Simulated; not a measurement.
**LiAlO2: where the heat goes in a short trajectory**

The calculation used an electronic-structure code, DFT PBE, scalar-relativistic, plane waves, PAW. Settings: plane waves to 420 eV, k-mesh 2×2×2 (shifted by 0.5, 0.5, 0.5 steps), Fermi–Dirac smearing 0.039 eV. The mesh is coarse. No spin polarisation.

16 atoms start on the lattice sites below (V = 128.5 Å³, 1.01 times the source cell's; static pressure 5.18 GPa, largest force component 0.22 eV/Å) with velocities drawn for 450 K; Nosé–Hoover thermostat aiming at the same temperature, fixed cell, 150 steps of 0.75 fs.

```xyz
16
Lattice="2.8025 4.8541 0.0000 -2.8025 4.8541 0.0000 0.0000 3.2361 4.7213" Properties=species:S:1:pos:R:3 pbc="T T T"
Li    0.0000    0.0000    0.0000
Li   -1.4013    2.4270    0.0000
Li    1.4013    2.4270    0.0000
Li    0.0000    4.8541    0.0000
Al    0.0000    6.4721    2.3607
Al    1.4013    4.0451    2.3607
Al   -1.4013    4.0451    2.3607
Al    0.0000    1.6180    2.3607
O     0.0000    9.7082    3.3796
O     1.4013    7.2811    3.3796
O    -1.4013    7.2811    3.3796
O     0.0000    4.8541    3.3796
O     0.0000    3.2361    1.3417
O    -1.4013    5.6631    1.3417
O     1.4013    5.6631    1.3417
O     0.0000    8.0902    1.3417
```

| t (fs) | T (K) | kinetic energy (meV/atom) | potential energy over the first frame (meV/atom) | P with the kinetic part (GPa) |
| --- | --- | --- | --- | --- |
| 0.0 | 450 | 54.5 | 0.0 | 5.95 |
| 7.5 | 314 | 38.0 | 16.5 | 6.64 |
| 15.0 | 115 | 13.9 | 40.8 | 6.83 |
| 22.5 | 105 | 12.7 | 42.1 | 5.75 |
| 30.0 | 192 | 23.2 | 32.0 | 4.93 |
| 37.5 | 246 | 29.8 | 26.1 | 5.51 |
| 45.0 | 259 | 31.3 | 25.6 | 6.68 |
| 52.5 | 286 | 34.7 | 23.5 | 7.11 |
| 60.0 | 316 | 38.3 | 21.4 | 6.81 |
| 67.5 | 260 | 31.5 | 29.8 | 6.52 |
| 75.0 | 230 | 27.9 | 34.8 | 5.86 |
| 82.5 | 265 | 32.2 | 32.0 | 5.21 |
| 90.0 | 260 | 31.5 | 34.4 | 5.87 |
| 97.5 | 223 | 27.1 | 40.3 | 7.61 |
| 105.0 | 264 | 31.9 | 36.7 | 8.61 |
| 112.5 | 381 | 46.1 | 24.3 | 7.73 |

T counts 3N − 3 degrees of freedom. Means over every step of the second half, not only the rows shown: T = 267 K, kinetic energy 32.4 meV/atom, potential energy 32.2 meV/atom, P = 6.74 GPa.

Q: Does the potential energy follow equipartition for harmonic vibrations?

A: In a harmonic crystal each vibration holds as much potential as kinetic energy on average, here 32.4 meV/atom. The run has 32.2, a ratio of 0.99. That is near one, as for a crystal vibrating about its sites. So short a run gives a rough mean. T is still well under the temperature that the thermostat aims for.

Q: Split the rise of pressure into the kinetic part and the rest. Can a thermal Grüneisen parameter be estimated?

A: The program counts the kinetic part as N k_B T/V = 0.46 GPa. The pressure lies 1.56 GPa over the static one in all, so the forces add 1.10 GPa. For a harmonic mode with ω ∝ V^(−γ) and an amplitude that scales with the cell, the forces add (2γ − 2/3)U/V, which needs no equipartition; when U equals the kinetic energy K, this and the kinetic part 2K/(3V) sum to the Mie–Grüneisen γE_th/V. With U = N × 32.2 meV, γ = 1/3 + V ΔP_forces/(2U) = 1.19, for harmonic vibrations a mean over the modes weighted by their potential energy, for uniform scaling of the cell (in a layered or otherwise anisotropic crystal this differs from γ under hydrostatic pressure). Most solids fall between 1 and 3, and tetrahedral, framework and layered ones often lower; anharmonic motion and pressure swings in a cell of 16 atoms make this value uncertain by tenths or more. The mean pressure differs by 1.1 GPa between the two halves of this window, worth 0.9 in γ, so slow motion isn't averaged out and the value is a rough guess.

Cost: 1 run of about 2 core-minutes (earlier runs that led there not counted), on AMD EPYC 9R45 (Zen 5) (shared hosts).